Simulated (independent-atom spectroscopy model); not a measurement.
**Electron backscattering and penetration of NaScSi₂O₆**

Material: NaScSi₂O₆, density 3.091 g/cm³ (from a DFT-relaxed cell). Monte Carlo simulation with 6000 electron tracks, free-atom Dirac elastic cross sections and the Joy-Luo stopping power; no straggling, secondaries or channelling.

Beam tilt 0° from the normal.

```tsv
beam (keV)	backscatter coefficient	mean exit energy / beam energy	depth holding 99 % of tracks (nm)	median deposition depth (nm)	radius holding 90 % of exits (nm)
2	0.16	0.62	60	22	34
5	0.15	0.62	260	99	150
10	0.14	0.60	840	330	510
```

Run: 0.49 s of CPU time on 1 thread of Intel(R) Xeon(R) Processor @ 2.60GHz (shared host), peak memory 0.87 GiB.
